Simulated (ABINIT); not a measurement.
## MnPt in ABINIT: the effect of functional

The system is MnPt.

```
Pt Mn
1.0
     2.83000    0.00000    0.00000
     0.00000    2.83000    0.00000
     0.00000    0.00000    3.66000
Pt Mn
1 1
Direct
  0.50000 0.50000 0.50000
  0.00000 0.00000 0.00000
```

Alike in all runs:

* Program: ABINIT 10.8.3 (patched build)
* Task: single point
* Potentials or basis: JTH PAW PBE v2.0
* Cutoff: 844 eV
* k mesh: 9 × 9 × 7
* Occupations: fermi-dirac, width 0.05 eV
* Spin: collinear spin, ferromagnetic start
* Starting moments: [0.0, 4.0] μB

```csv
functional,pressure (GPa),moment (μB)
revPBE,8.3,4.21
PW91,?,?
WC,-2.3,4.14
```

Q: What does the run with functional PW91 give?

A: Pressure 4.9 GPa; moment 4.16 μB.

Caveats: the PAW data sets were made with another functional, which shifts forces and pressure a little.

Wall-clock times with 2 atoms in the input: WC single point, 4 min; revPBE single point, 4.1 min; PW91 single point, 4.9 min. They ran on one thread of Arm Neoverse V1. Each time covers all that its run computed. The hosts were shared with other jobs, which can slow a run.
